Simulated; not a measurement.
# ZrS₂: Zr-91 NMR of the central transition

Cell: a computed structure from the Materials Project (it need not be an observed phase), whose atoms a relaxation with r2SCAN at fixed cell left in place.

```
CELL_PARAMETERS angstrom
3.69138 0.00000 0.00000
-1.84569 3.19683 0.00000
0.00000 0.00000 6.04108
ATOMIC_POSITIONS crystal
Zr 0.00000 0.00000 0.00000
S 0.66667 0.33333 0.76209
S 0.33333 0.66667 0.23791
```

Sites (sets of like atoms) are named by element and the number of their first atom in this list.

Level of theory: DFT, r2SCAN, plane waves and PAW, scalar-relativistic, 500 eV cutoff, Γ-centred 10×10×6 k-points, Fermi–Dirac smearing 0.01 eV.

Zr-91 has I = 5/2 and Q = -176.0 mb (Pyykkö 2018); at 7.05 T its Larmor frequency is ν₀ = 28.0 MHz. Only the quadrupole interaction is simulated: positions count from each site's isotropic chemical shift, and J coupling is left out, as are shift anisotropy and dipolar coupling, which fast spinning averages.

**Question.** Simulate the second-order pattern (fast magic-angle spinning, Gaussian broadening 0.03 kHz) of site Zr (6 S at 2.57 Å).

**Answer.** The calculation gives C_Q = 1.22 MHz and η = 0.00, so ν_Q = 0.183 MHz and the centre of gravity lies at -11.4 ppm (-0.319 kHz).

offset (kHz), height and a bar:
```
  -0.8243          0 
  -0.7918          4 #
  -0.7593          6 ##
  -0.7267          6 ##
  -0.6942          6 ##
  -0.6617          6 ##
  -0.6292          7 ##
  -0.5966          7 ##
  -0.5641          7 ##
  -0.5316         11 ###
  -0.4991         74 ######################
  -0.4665         75 ######################
  -0.4340         53 ################
  -0.4015         47 ##############
  -0.3690         44 #############
  -0.3364         43 #############
  -0.3039         43 #############
  -0.2714         44 #############
  -0.2389         47 ##############
  -0.2063         53 ################
  -0.1738         64 ###################
  -0.1413        100 ##############################
  -0.1088         81 ########################
  -0.0762          3 #
```

An axis of threefold or higher order runs through Zr, so V_zz lies along it and η is zero.

Without spin–orbit coupling (the program notes it for Zr) the gradients can shift by some per cent, and by up to a factor of two, as the program warns.

Run time: the run behind this (3 atoms in its input) needed 31 s (wall time) on one thread of Arm Neoverse V2, with a peak memory of 0.59 GiB. Launch command: `dft run input.yaml --threads 1 --pin off --max-ram 3072MiB --backend cpu --events-out ev --progress --plain --runs-dir out`. The host was shared with other jobs. The program was a development build.
